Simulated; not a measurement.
**CuPd, one cell by several methods**

```xyz
2
Lattice="2.9804 0.0000 0.0000 0.0000 2.9804 0.0000 0.0000 0.0000 2.9804" Properties=species:S:1:pos:R:3 pbc="T T T"
Cu    0.0000    0.0000    0.0000
Pd    1.4902    1.4902    1.4902
```

Atom numbers follow the list: Cu1, Pd2.

The cell is the one relaxed in the Materials Project (mp-1018029), not relaxed further here; entries there can be hypothetical.

Spin polarisation is left out, and whether a magnetic state lies lower isn't shown here.

Methods: DFT, PBEsol, PAW with the program's default frozen-core files, scalar-relativistic; DFT, PBEsol, all-electron PAW with datasets made for the crystal, scalar-relativistic; DFT, PBEsol, all-electron LAPW, scalar-relativistic.

For PAW: a Γ-centred 12×12×12 k mesh, Fermi–Dirac smearing of 0.08 eV, cutoff 420 eV, no spin polarisation; the PAW files were made with PBE, and the program remakes their frozen cores for this functional. The crystal-made all-electron datasets (AE datasets) take a cutoff of 300 eV at this cell. LAPW targets a basis error of 0.25 meV/atom. The runs share mesh, smearing and spin set-up. Plane-wave (PAW) pressures include the program's estimate of the Pulay term.

Stress and pressure are positive in compression.

Levels count from the Fermi level.

| quantity | PAW | AE datasets | LAPW |
| --- | --- | --- | --- |
| pressure (GPa) | -3.33 | -3.36 | -3.36 |
| highest filled level at R (eV) | -0.222 | -0.222 | -0.222 |
| lowest empty level at R (eV) | 6.327 | 6.332 | 6.332 |
| highest filled level at Γ (eV) | -0.148 | -0.147 | -0.147 |
| lowest empty level at Γ (eV) | 8.882 | 8.882 | 8.882 |
| highest filled level at M (eV) | -0.280 | -0.279 | -0.279 |
| lowest empty level at M (eV) | 0.008 | 0.008 | 0.008 |

PAW's pressure differs from the LAPW value by +0.03 GPa.

Timing: 3 timed runs behind this (inputs of 2 atoms) needed 13 to 45 s of wall time each, on one thread (processor not recorded). The program was a development build.
